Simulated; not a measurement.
ScFe$_{2}$, one cell by several methods

```
Sc Fe
1.0
     0.00000    3.51950    3.51950
     3.51950    0.00000    3.51950
     3.51950    3.51950    0.00000
Sc Fe
2 4
Direct
  0.50000 0.50000 0.50000
  0.75000 0.75000 0.75000
  0.12500 0.12500 0.12500
  0.62500 0.12500 0.12500
  0.12500 0.12500 0.62500
  0.12500 0.62500 0.12500
```

Atom numbers follow the list: Sc1, Sc2, Fe3, Fe4, Fe5, Fe6.

The cell comes from COD entry 1523284, which wasn't checked; take it as a given geometry.

Other magnetic orders may lie lower; this is the state that the run reached.

Levels of theory: DFT, PBE, PAW with the program's default frozen-core files, scalar-relativistic; DFT, PBE, all-electron PAW with datasets made for the crystal, scalar-relativistic; DFT, PBE, all-electron LAPW, scalar-relativistic.

For PAW: a Γ-centred 7×7×7 k mesh, Fermi–Dirac smearing of 0.05 eV, cutoff 420 eV, spin-polarised from start moments Fe3 3, Fe4 3, Fe5 3, Fe6 3 μB. The crystal-made all-electron datasets (AE datasets) take a cutoff of 300 eV at this cell. LAPW targets a basis error of 0.5 meV/atom. The runs share mesh, smearing and spin set-up. Plane-wave (PAW) pressures include the program's estimate of the Pulay term.

Stress and pressure are positive in compression.

In a metal, gradients converge slowly with the k mesh: the values move by tens of per cent from one mesh to another, at times in sign, so only the comparison on one mesh counts.

Levels count from the Fermi level.

```tsv
quantity	PAW	AE datasets	LAPW
pressure (GPa)	-4.35	-4.38	-4.38
moment of the cell (μB)	5.665	5.662	5.663
highest filled spin-up level at U (eV)	-0.026	-0.031	-0.031
lowest empty spin-up level at U (eV)	0.743	0.740	0.740
highest filled spin-up level at Γ (eV)	-0.964	-0.970	-0.970
lowest empty spin-up level at Γ (eV)	0.015	0.015	0.015
highest filled spin-up level at X (eV)	-0.859	-0.860	-0.860
lowest empty spin-up level at X (eV)	0.401	0.398	0.398
field gradient Vzz at Fe3 (10²¹ V/m²)	-2.99	-3.05	–
```

PAW's pressure differs from the LAPW value by +0.03 GPa.

Cost: 3 timed runs behind this (inputs of 6 atoms) took 29 to 76 s of wall time each, on 2 threads (processor not recorded). The program was a development build.
